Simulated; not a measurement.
## AlCo under changes of volume

One of the cells (11.430 Å³/atom); the others are scaled copies at fixed shape and fractional positions:

```
Co Al
1.0
     2.83808    0.00000    0.00000
     0.00000    2.83808    0.00000
     0.00000    0.00000    2.83808
Co Al
1 1
Direct
  0.50000 0.50000 0.50000
  0.00000 0.00000 0.00000
```

The cell is a database's computed one.

```yaml
Program: an electronic-structure code
Functional: r2SCAN
Potentials_or_basis: all-electron LAPW, scalar-relativistic
Cutoff: 264 eV (chosen from the basis error)
Basis_error_allowed: 0.001 eV/atom
k_mesh: 9 × 9 × 9
Occupations: fermi-dirac, width 0.05 eV
Spin: collinear spin, ferromagnetic start
Starting_moments: "[2.0, 0.0] μB"
```

```csv
volume (Å³/atom),energy over the lowest point (meV/atom),pressure (GPa)
10.982,4.27,5.2
11.206,0.00,1.0
11.430,1.38,-2.8
11.654,8.40,-5.6
11.878,?,?
```

Question: What does the run at 11.878 Å³/atom give?

Answer: Energy over the lowest point 18.41 meV/atom; pressure -8.6 GPa.

Worked out: A Birch-Murnaghan fit of order 2 (a polynomial in V^(-2/3)) to the other rows has its minimum at 11.26 Å³/atom with B0 = V·E''(V) = 208 GPa. It gives 20.13 meV/atom at 11.878 Å³/atom, against the run's 18.41, and -dE/dV = -10.0 GPa, against -8.6.

Energies are extrapolated to zero smearing.

Caveats: the starting moments weren't kept (some runs).

Cost: 5 timed runs behind this (r2SCAN single point; inputs of 2 atoms) took 25 to 47 s of wall time each (median 27 s), on 2 threads of Arm Neoverse V1. Launch command: `dft run input.yaml --threads 2 --pin off --max-ram 6144MiB --backend cpu --events-out ev --progress --plain --runs-dir out`. The hosts were shared, and the program was a development build.
